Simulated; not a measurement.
**Hg$_{3}$Se$_{2}$Cl$_{2}$: reading a single point**

```
CELL_PARAMETERS angstrom
-4.57412 4.57412 4.57412
4.57412 -4.57412 4.57412
4.57412 4.57412 -4.57412
ATOMIC_POSITIONS crystal
Se 0.54800 0.54800 0.54800
Se 0.50000 0.00000 0.95200
Se 0.95200 0.50000 0.00000
Se 0.00000 0.95200 0.50000
Cl 0.02800 0.02800 0.02800
Cl 0.50000 0.00000 0.47200
Cl 0.47200 0.50000 0.00000
Cl 0.00000 0.47200 0.50000
Hg 0.25000 0.55500 0.30500
Hg 0.75000 0.94500 0.19500
Hg 0.30500 0.25000 0.55500
Hg 0.19500 0.75000 0.94500
Hg 0.55500 0.30500 0.25000
Hg 0.94500 0.19500 0.75000
```

Single point with PBE, no spin polarisation. Cutoff 420 eV, PAW datasets, 4×4×4 Γ-centred k mesh, gaussian filling (width 0.1097 eV).

Contacts: Se–Hg at 2.53 Å: least valence density 0.54 e/Å³ and ELF 0.43 there. Cl–Hg at 2.93 Å: least valence density 0.20 e/Å³ and ELF 0.13 there. Both are smooth PAW fields, read partly inside the augmentation spheres.
Stress: The pressure is 2.1 GPa (compression positive), so with the atoms held at these fractions the cell would first expand.
Electronic structure: The gap is 1.94 eV, indirect (the least direct gap found is 1.97 eV).
Forces: The largest is on Se3 (and as large on other atoms): 0.19 eV/Å, components (0.11, -0.11, -0.11). It makes 124° with the line to a nearest neighbour, Hg9 at 2.53 Å.
Charges: Bader charges in e: Hg +0.52, Se -0.15, Cl -0.62. In the mean Hg gives up most and Cl takes most.

Origin: a database entry at a rescaled volume. Caveats: no spin-orbit coupling, which can shift this gap by tenths of an eV.

The run behind this (14 atoms in its input) took 7 min of wall time on one thread (processor not recorded). The program was a development build.
